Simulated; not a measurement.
Pressure series of CsH (Fm-3m)

```xyz
2
Lattice="3.1251 3.1251 0.0000 -3.1251 3.1251 0.0000 0.0000 3.1251 3.1251" Properties=species:S:1:pos:R:3 pbc="T T T"
Cs    0.0000    0.0000    0.0000
H     0.0000    3.1251    0.0000
```

This is the zero-pressure cell under PBEsol. Cell and atoms are relaxed by PAW (default files of the program, cutoff 420 eV, stress met within about 0.05 GPa) at each pressure, in this structure whether or not another phase would take over; P is the pressure reached, less that of this cell. Levels come from PBEsol, all-electron LAPW, with spin-orbit coupling; k mesh 6×6×6, fixed occupations, basis error target 0.5 meV/atom. Conduction levels are in eV over the valence top (at L), at fixed fractional wave vectors. Zone-centre phonons come from finite displacements by PAW, without the LO-TO term.

```csv
P (GPa),V/V₀,L,X,Γ,T1u TO (cm⁻¹)
0.00,1.0000,2.060,2.924,5.105,402.6
1.96,0.8631,1.795,2.511,5.011,513.0
3.96,?,?,?,?,?
6.93,0.6995,1.302,1.711,4.754,671.8
9.94,0.6434,1.091,1.338,4.628,735.2
14.94,0.5790,0.837,0.839,4.469,814.7
```

**Question.** Fit the third-order Birch-Murnaghan equation to the rows shown.

**Answer.** With f = [(V₀/V)^(2/3) − 1]/2, the normalised pressure F = P/[3f(1 + 2f)^(5/2)] is 9.9 GPa at f = 0.0515, 9.5 GPa at f = 0.1345, 9.3 GPa at f = 0.1709, 9.1 GPa at f = 0.2198. The line F = B₀[1 + (3/2)(B′ − 4)f] gives B₀ = 10.1 GPa and B′ = 3.7.

**Question.** What are the volume deformation potentials and pressure coefficients of these levels at zero pressure?

**Answer.** 

```
level  dE/dlnV (eV)  dE/dP = −(dE/dlnV)/B₀ (meV/GPa)  mean slope up to 2.0 GPa (meV/GPa)
    L          1.45                           -143.1                              -135.7
    X          2.31                           -228.3                              -211.1
    Γ          0.29                            -29.0                               -47.8
```

dE/dlnV is the slope of a cubic fit in ln V at V₀. The last column is read from two rows and shows how the slope bends with pressure.

**Question.** What mode Grüneisen parameters follow?

**Answer.** γ = −d ln ω/d ln V at V₀ from a quadratic fit in ln V: T1u 1.72.

**Question.** Fill the row at 3.96 GPa.

**Answer.** The fits give V/V₀ = 0.7804 and L = 1.569 eV. Computed: V/V₀ = 0.7803, L = 1.571, X = 2.155, Γ = 4.903, T1u TO (cm⁻¹) = 588.9.

Caveats: no other phase was computed; many crystals of this kind change structure within this range, and rows or crossings beyond such a change describe a metastable lattice; the frozen-core PAW files of the relaxations were fitted under PBE, their cores solved anew for this functional; semilocal gaps are low, and the spacing of valleys can be off by tenths of an eV; levels are read at fixed fractional k, so an edge that moves off these points is missed.

Run times: 18 timed runs behind this took 2.3 to 20 s of wall time each (median 4.5 s), on one thread of Arm Neoverse V2. For example: PBEsol phonon run (6 runs), 2.3 to 3.4 s each; PBEsol relaxation (6 runs, 2 atoms), 3 to 5.9 s each. Launch command: `dft run input.yaml --threads 1 --pin off --max-ram 3072MiB --backend cpu --events-out ev --progress --plain --runs-dir out`. This isn't a like-for-like benchmark. The hosts were shared with other jobs. The program was a development build.
